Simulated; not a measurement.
# Rb3TaS4 — 33S NMR of the central transition

Cell: a computed structure from the Materials Project (it need not be an observed phase).

Space group Pnma (No. 62); a = 9.6476, b = 11.1278, c = 9.7401 Å.

```
site  Wyckoff  site symmetry       x       y       z
 Rb1       8d              1  0.0535  0.4575  0.2888
 Rb2       4c            .m.  0.8589  0.2500  0.9202
  Ta       4c            .m.  0.2825  0.2500  0.0138
 S17       4c            .m.  0.3026  0.2500  0.2466
 S21       4c            .m.  0.9990  0.2500  0.5803
 S25       8d              1  0.8327  0.9190  0.0509
```

One atom of each set is listed.

Method: Kohn–Sham DFT, PBE, plane waves and PAW, scalar-relativistic, 420 eV cutoff, Γ-centred 3×3×3 k-points, Fermi–Dirac smearing 0.02 eV.

33S has I = 3/2 and Q = -69.40 mb (Pyykkö 2018); at 9.4 T its Larmor frequency is ν₀ = 30.8 MHz. Only the quadrupole interaction is simulated: positions count from each site's isotropic chemical shift, and shift anisotropy, dipolar and J coupling are left out, though they dominate static lines narrower than about 10 kHz.

(1) What does the 33S spectrum (static powder) show for each site?

Results:

(1) 

```tsv
site	first shell	C_Q (MHz)	η	P_Q (MHz)	δ_QIS (ppm)	breadth (kHz)
S17	1 Ta at 2.28 Å; also 1 Rb at 3.29 Å	0.733	0.56	0.771	-15.7	3.43
S21	1 Ta at 2.28 Å	1.53	0.53	1.60	-67.5	14.6
S25	1 Ta at 2.27 Å	1.58	0.07	1.58	-66.1	11.2
```

δ_QIS = −(ν_Q²/30ν₀²)[I(I+1) − 3/4](1 + η²/3) × 10⁶ ppm with ν_Q = 3|C_Q|/[2I(2I−1)]; it falls as 1/B₀² in ppm, and the breadth as 1/B₀ in kHz.

At S21 V_zz points along its bond to Ta (within 9°).

Without spin–orbit coupling the gradients at and beside Ta can be off by some per cent, at some sites by more.

The run behind this (32 atoms in its input) needed 2.9 min of wall time on one thread of Arm Neoverse V1, with a peak memory of 1.9 GiB. The command was `dft run input.yaml --threads 1 --pin off --max-ram 3072MiB --backend cpu --events-out ev --progress --plain --runs-dir out`. The host was shared, so the time is rough. The program was a development build.
